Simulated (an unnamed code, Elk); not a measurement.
**Density of states of NbIr**

```cif
data_structure
_symmetry_space_group_name_H-M 'P4/mmm'
_symmetry_Int_Tables_number 123
_cell_length_a 2.8782
_cell_length_b 2.8782
_cell_length_c 3.8742
_cell_angle_alpha 90.000
_cell_angle_beta 90.000
_cell_angle_gamma 90.000
_cell_volume 32.09
loop_
_atom_site_label
_atom_site_type_symbol
_atom_site_symmetry_multiplicity
_atom_site_Wyckoff_symbol
_atom_site_fract_x
_atom_site_fract_y
_atom_site_fract_z
_atom_site_occupancy
Nb1 Nb 1 d 0.50000 0.50000 0.50000 1
Ir1 Ir 1 a 0.00000 0.00000 0.00000 1
```

The runs use the primitive cell with vectors (2.878, 0.000, 0.000), (0.000, 2.878, 0.000), (0.000, 0.000, 3.874) Å, to which the k mesh refers.

The cell is the one relaxed in the Materials Project (mp-1359), not relaxed further here; entries there can be hypothetical.

Spin–orbit coupling is left out, though it moves levels of the heavy atoms by tenths of an eV or more.

Level of theory: DFT, PBE, all-electron APW+lo, Dirac cores, scalar-relativistic bands (Elk 11.2.3 with local patches).

Settings: a Γ-centred 10×10×8 k mesh, Fermi–Dirac smearing of 0.0272 eV, R·Kmax = 8 on the mean sphere radius, lmax = 10, no spin polarisation; the unnamed code's LAPW agrees with Elk's plain run of this crystal in finding no gap (where the two part, Elk's levels and gaps are left out).

States per eV and cell, averaged over 0.6 eV, from -8.4 to 6.4 eV, with energies (bin centres) from the Fermi level; empty bins are left out. The partial columns, the largest 3 alone, are parts inside the muffin-tin spheres by angular momentum, or the part between the spheres (interstitial), summed over atoms of an element.

| E (eV) | total | Ir d | Nb d | interstitial |
| --- | --- | --- | --- | --- |
| -8.2 | 0.03 | 0.00 | 0.00 | 0.02 |
| -7.6 | 0.11 | 0.00 | 0.00 | 0.06 |
| -7.1 | 0.19 | 0.01 | 0.00 | 0.09 |
| -6.5 | 0.35 | 0.03 | 0.01 | 0.16 |
| -5.9 | 0.86 | 0.15 | 0.08 | 0.34 |
| -5.3 | 1.53 | 0.48 | 0.20 | 0.55 |
| -4.8 | 2.71 | 1.25 | 0.36 | 0.83 |
| -4.2 | 2.74 | 1.43 | 0.35 | 0.76 |
| -3.6 | 2.22 | 1.26 | 0.25 | 0.57 |
| -3.0 | 2.33 | 1.36 | 0.27 | 0.54 |
| -2.4 | 2.88 | 1.73 | 0.36 | 0.59 |
| -1.9 | 2.51 | 1.47 | 0.35 | 0.51 |
| -1.3 | 1.97 | 0.89 | 0.39 | 0.48 |
| -0.7 | 2.34 | 0.84 | 0.73 | 0.57 |
| -0.1 | 1.89 | 0.54 | 0.71 | 0.47 |
| 0.5 | 1.31 | 0.32 | 0.56 | 0.31 |
| 1.0 | 0.94 | 0.32 | 0.39 | 0.17 |
| 1.6 | 2.44 | 0.76 | 1.14 | 0.41 |
| 2.2 | 2.09 | 0.58 | 1.03 | 0.35 |
| 2.8 | 1.65 | 0.36 | 0.90 | 0.27 |
| 3.3 | 1.72 | 0.34 | 1.04 | 0.24 |
| 3.9 | 1.92 | 0.41 | 1.21 | 0.23 |
| 4.5 | 0.86 | 0.18 | 0.51 | 0.12 |
| 5.1 | 0.57 | 0.11 | 0.30 | 0.10 |
| 5.7 | 0.52 | 0.09 | 0.24 | 0.10 |
| 6.2 | 0.76 | 0.09 | 0.34 | 0.16 |

Task: Which of the resolved shells contributes most within 0.3 eV of the Fermi level?

Result: Nb d, with 39 % of all states there; Ir d follows with 26 %.

Task: Where is the centre of the filled Ir d states between -15 eV and the top of the filled states?

Result: -2.92 eV from the Fermi level.

Wall times with 2 atoms in the input: unnamed code, 99 s on one thread of Arm Neoverse V2. Some hosts were shared with other jobs. The unnamed code was a development build.
